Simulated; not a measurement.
The system is HgS.

```
Hg S
1.0
     0.00000    2.92585    2.92585
     2.92585    0.00000    2.92585
     2.92585    2.92585    0.00000
Hg S
1 1
Direct
  0.00000 0.00000 0.00000
  0.75000 0.75000 0.75000
```

Measurements of this composition are mostly on another form, of space group No. 152.

Program: an electronic-structure code. Alike in all runs: potentials or basis built-in PAW; cell as given; cutoff (eV) 420; smearing fermi-dirac 0.05 eV.

Order these runs on this cell by their band gap on the k mesh, lowest first.
A. level PBEsol; spin off; k mesh 8 × 8 × 8; points for each segment of the path 14; mesh quality not flagged
B. level B3LYP; spin off; k mesh 4 × 4 × 4; points for each segment of the path 4; mesh quality coarse
C. level PBE0; spin SOC, no magnetisation; k mesh 4 × 4 × 4; mesh quality coarse
D. level HSE03; spin off; k mesh 4 × 4 × 4; points for each segment of the path 4; mesh quality coarse

A (metal), D (0.27 eV), B (0.71 eV), C (1.07 eV).

Caveats: some runs use coarse meshes; spin-orbit coupling is left out, which moves the levels of the heavy elements (some runs).

Runs at the PBE level aren't shown here.

Wall times with 2 atoms in the input: PBEsol band structure, 6.3 s; PBE0 single point with spin-orbit coupling, 1.9 min; B3LYP band structure, 3 min; HSE03 band structure, 5 min. They ran on 2 threads of Intel Xeon at 2.5 GHz (Skylake/Cascade Lake). Each time covers all that its run computed. The hosts were shared, so the times are rough. The program was a development build.
